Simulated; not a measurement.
**ZrO₂: a jump of Se**

These are results of DFT PBE, scalar-relativistic, plane waves, PAW, not measurements. (420 eV cutoff, 2×2×2 k-mesh, Gaussian smearing of 0.02 eV, no spin polarisation)

Host crystal, relaxed:

```
CELL_PARAMETERS angstrom
3.62100 0.00000 0.00000
0.00000 3.62100 0.00000
0.00000 0.00000 5.28244
ATOMIC_POSITIONS crystal
Zr 0.00000 0.00000 0.00000
Zr 0.50000 0.50000 0.50000
O 0.00000 0.50000 0.30719
O 0.00000 0.50000 0.80719
O 0.50000 0.00000 0.69281
O 0.50000 0.00000 0.19281
```

In a supercell of 24 host sites, Se trades places with a neighbouring O vacancy, moving 2.22 Å between the relaxed ends. Climbing-image nudged elastic band at fixed cell with images 0 (start) to 6 (end), the path measured over all atoms, converged to 0.05 eV/Å; the order of the saddle wasn't checked, and the small cell leaves errors of about a tenth of an eV.

Supercell rows in host cell vectors: 0 -2 0; 2 0 0; -1 1 1. Se was set at (0.000, 0.500, 0.307) of the host cell.

At the relaxed start Se has 1 Zr at 2.50 Å, 1 Zr at 2.51 Å, 1 Zr at 2.52 Å, 1 O at 2.69 Å, 1 O at 2.77 Å, 1 Zr at 2.90 Å, 1 O at 2.91 Å, 1 O at 2.93 Å, 1 Zr at 2.93 Å, 1 O at 2.94 Å.

What barrier does the band give, and what surrounds the atom at the top?

1.86 eV at image 3, where Se has 2 Zr at 2.36 Å, 2 O at 2.84 Å, 2 O at 2.89 Å, 2 O at 3.03 Å.

Cost: 1 run of about 72 core-minutes, on AMD EPYC (Zen 3) (shared hosts).